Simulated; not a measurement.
**NaGdSe2: the effect of functional**

The system is NaGdSe2.

```xyz
4
Lattice="2.0714 1.1959 6.8660 -2.0714 1.1959 6.8660 0.0000 -2.3918 6.8660" Properties=species:S:1:pos:R:3 pbc="T T T"
Gd    0.0000    0.0000    0.0000
Se    0.0000    0.0000    5.2621
Se    0.0000    0.0000   15.3358
Na    0.0000    0.0000   10.2989
```

The cell comes from a database or a generator and needn't be the stable form of this composition.

The cell isn't the ideal one: volume scaled by 0.98.

Alike in all runs:

```yaml
Program: an electronic-structure code
Task: single point
Potentials_or_basis: built-in PAW
k_mesh: 8 × 8 × 8
Occupations: fermi-dirac, width 0.05 eV
Spin: collinear spin, ferromagnetic start
Starting_moments: "[7.0, 0.0, 0.0, 0.0] μB"
```

```csv
functional,cutoff,gap on the mesh (eV),pressure (GPa),largest force (eV/Å)
LDA,420 eV (not typed: the program's choice for these potentials),1.16,-2.4,0.19
PBEsol,420 eV (not typed: the program's choice for these potentials),1.30,-0.4,0.10
r2SCAN,500 eV (not typed: the program's choice for these potentials),?,?,?
```

**Question.** What does the run with functional r2SCAN give?

**Answer.** gap on the mesh 1.89 eV; pressure 1.3 GPa; largest force 0.10 eV/Å.

Caveats: spin-orbit coupling is left out, which moves the levels of the heavy elements; a cell with one magnetic atom can't hold antiferromagnetic order, which such compounds often take; without U or exact exchange the f levels are misplaced, which can shift volumes; the PAW data sets come from PBE, with cores solved anew for the run's functional, which leaves a small shift of forces and pressure; the magnetic or orbital state may not be the lowest (some runs).

A k mesh can miss the band edges.

Runs at the PBE level aren't shown here.

Wall-clock times with 4 atoms in the input: PBEsol single point, 40 s; LDA single point, 42 s; r2SCAN single point, 88 s. They ran on 2 threads of Intel Xeon at 2.5 GHz (Skylake/Cascade Lake). Launch command: `dft run input.yaml --threads 2 --pin off --max-ram 5632MiB --backend cpu --events-out ev --progress --plain --runs-dir out`. This isn't a like-for-like benchmark. The hosts were shared, and the program was a development build.
